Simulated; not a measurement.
## Straining NaHg₂

All numbers below come from an electronic-structure code, DFT PBE, scalar-relativistic, plane waves, PAW. Settings: 420 eV cutoff, 9×9×12 k-mesh, Gaussian smearing of 0.10 eV, no spin polarisation.

The relaxed crystal:

```
Na Hg
1.0
     5.18192    0.00000    0.00000
    -2.59096    4.48768    0.00000
     0.00000    0.00000    3.31477
Na Hg
1 2
Direct
  0.00000 0.00000 0.00000
  0.33333 0.66667 0.50000
  0.66667 0.33333 0.50000
```

Deformation: biaxial strain in the a-b plane, with the length and tilt of c and the atoms relaxed, all within the symmetry that the strain leaves. Energies are extrapolated to zero smearing.

Spin–orbit coupling is left out, which can shift energies with elements as heavy as these.

```tsv
strain (%)	ΔE (meV/atom)	a (Å)	b (Å)	c (Å)
-4.5	27.1	4.949	4.949	3.465
-3.0	12.8	5.026	5.026	3.374
-1.5	3.1	5.104	5.104	3.329
+0.0	0.0	5.182	5.182	3.315
+1.5	2.6	5.260	5.260	3.308
+3.0	8.3	5.337	5.337	3.299
+4.5	17.6	5.415	5.415	3.290
```

(1) Does one stiffness describe the whole range?

(2) How does the free axis c answer a small strain?

Results:

(1) No: the innermost pair of points gives (1/V) d²E/dε² = 159 GPa and a cubic fit over all points 136 GPa, so terms beyond the third order count over this range.

(2) Between the innermost points its strain is -0.21 times the applied one.

Wall times with 3 atoms in the input, where recorded: PBE single point, 6.1 s; PBE cell relaxation (6 runs), 14 to 33 s each. They ran on one thread (processor not recorded). Each time covers all that its run computed. The program was a development build.
